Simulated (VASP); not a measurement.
Crystal: MnV.

```
CELL_PARAMETERS angstrom
2.87143 0.00000 0.00000
0.00000 2.87143 0.00000
0.00000 0.00000 2.87143
ATOMIC_POSITIONS crystal
Mn 0.00000 0.00000 0.00000
V 0.50000 0.50000 0.50000
```

| Property | Result |
| --- | --- |
| Program | VASP 6.6.1 |
| Task | relaxation of cell and atoms |
| Functional | PBEsol |
| Potentials or basis | VASP PAW PBE potentials, release 64 (Mn_pv, V_sv) |
| Cutoff | 600 eV |
| k mesh | 14 × 14 × 14 |
| Occupations | gaussian, width 0.1 eV |
| Spin | no spin polarisation |

At the start: pressure -8.9 GPa; volume 11.84 Å³/atom.

Q: How do energy, volume and symmetry change on relaxing?

A: Over 4 steps the energy falls by 11.9 meV/atom and the volume is 11.42 Å³/atom (-3.5 %); space group Pm-3m (No. 221, to 0.05 Å).

Step by step:
| step | energy change (eV) | largest force (eV/Å) | pressure (GPa) | volume (Å³) |
| --- | --- | --- | --- | --- |
| 1 | 0.0000 | 0.0000 | -8.91 | 23.68 |
| 2 | 0.0493 | 0.0000 | 18.29 | 21.49 |
| 3 | -0.0237 | 0.0000 | -0.18 | 22.86 |
| 4 | -0.0237 | 0.0000 | -0.01 | 22.84 |

Final structure:
```cif
data_structure
_symmetry_space_group_name_H-M 'P 1'
_symmetry_Int_Tables_number 1
_cell_length_a 2.8372
_cell_length_b 2.8372
_cell_length_c 2.8372
_cell_angle_alpha 90.000
_cell_angle_beta 90.000
_cell_angle_gamma 90.000
_cell_volume 22.84
loop_
_atom_site_label
_atom_site_type_symbol
_atom_site_fract_x
_atom_site_fract_y
_atom_site_fract_z
_atom_site_occupancy
Mn1 Mn 0.00000 0.00000 0.00000 1
V1 V 0.50000 0.50000 0.50000 1
```

Caveat: the PAW data sets were made with another functional, which shifts forces and pressure a little.

Cost: the PBEsol cell relaxation behind this (2 atoms in its input) took 57 s of wall time on one MPI rank of AMD EPYC 9R45 (Zen 5). The command was `mpirun -np 1 vasp_std > vasp.out`. The host was shared with other jobs, which can slow a run.
